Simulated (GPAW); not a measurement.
ZnS (Wurtzite-2H): relaxation of cell and atoms with BP86+D3(BJ)

ZnS (Wurtzite-2H):

```
Zn S
1.0
     3.81100    0.00000    0.00000
    -1.90550    3.30042    0.00000
     0.00000    0.00000    6.23400
Zn S
2 2
Direct
  0.66667 0.33333 0.50000
  0.33333 0.66667 0.00000
  0.66667 0.33333 0.88500
  0.33333 0.66667 0.38500
```

```
Program             : GPAW 26.7.0
Task                : relaxation of cell and atoms
Functional          : BP86
Dispersion          : D3(BJ)
Potentials or basis : PAW data sets generated in the run's folder for this functional
Cutoff              : 600 eV
Basis               : pw
k mesh              : 6 × 6 × 3
Occupations         : fermi-dirac, width 0.05 eV
Spin                : no spin polarisation
Maxiter             : 150
Optimizer           : BFGS
Fmax                : 0.05 eV/Å
Max steps           : 40
```

The relaxed volume is 18.68 Å³/atom. The relaxed cell is a = 3.746 Å, b = 3.746 Å, c = 6.146 Å, α = 90.00°, β = 90.00°, γ = 120.00°. The space group after relaxing (to 0.05 Å) is P6_3mc (No. 186), the energy gained by relaxing is 16.3 meV/atom and the ionic steps are 8. The pressure after relaxing is 0.1 GPa. The largest force after relaxing is 0.036 eV/Å, the band gap on the k mesh is 2.38 eV, direct and the dispersion energy per atom is -0.682 eV.

Forces on the atoms (eV/Å):
```
Zn   0.000  0.000  0.036
Zn   0.000  0.000  0.036
S    0.000  0.000 -0.036
S    0.000  0.000 -0.036
```

Stress tensor (GPa, compression positive):
```
-0.01  0.00  0.00
 0.00 -0.01  0.00
 0.00  0.00  0.23
```

The path:
```tsv
step	energy change (eV)	largest force (eV/Å)	pressure (GPa)	volume (Å³)
1	0.0000	0.3330	-3.45	78.41
2	-0.0136	0.2921	-3.18	78.06
3	-0.0550	0.2331	-0.18	74.99
4	-0.0607	0.0430	-0.94	75.64
5	-0.0619	0.0422	-0.74	75.46
6	-0.0646	0.0094	0.15	74.64
7	-0.0647	0.0184	0.14	74.65
8	-0.0650	0.0362	0.07	74.71
```

Final structure:
```xyz
4
Lattice="3.7464 0.0000 0.0000 -1.8732 3.2444 0.0000 0.0000 0.0000 6.1464" Properties=species:S:1:pos:R:3 pbc="T T T"
Zn    1.8732    1.0815    3.1054
Zn    0.0000    2.1630    0.0322
S     1.8732    1.0815    5.4074
S     0.0000    2.1630    2.3342
```

Levels at points of the mesh, in eV from the valence-band top:
```
           k point  band 14  band 15  band 16  band 17  band 18  band 19  band 20  band 21  band 22  band 23
(0.00, 0.00, 0.00)    -0.97    -0.97    -0.09     0.00     0.00     2.38     3.15     6.23     6.23     6.49
(0.50, 0.50, 0.00)    -4.34    -3.51    -2.42    -1.83    -0.96     3.59     4.34     5.06     6.84     7.56
```

Wall time 2.6 min on 1 thread of Arm Neoverse V2, on a shared host, peak memory 0.27 GiB.

Caveat: the real-space grid changes only in steps as the cell moves.
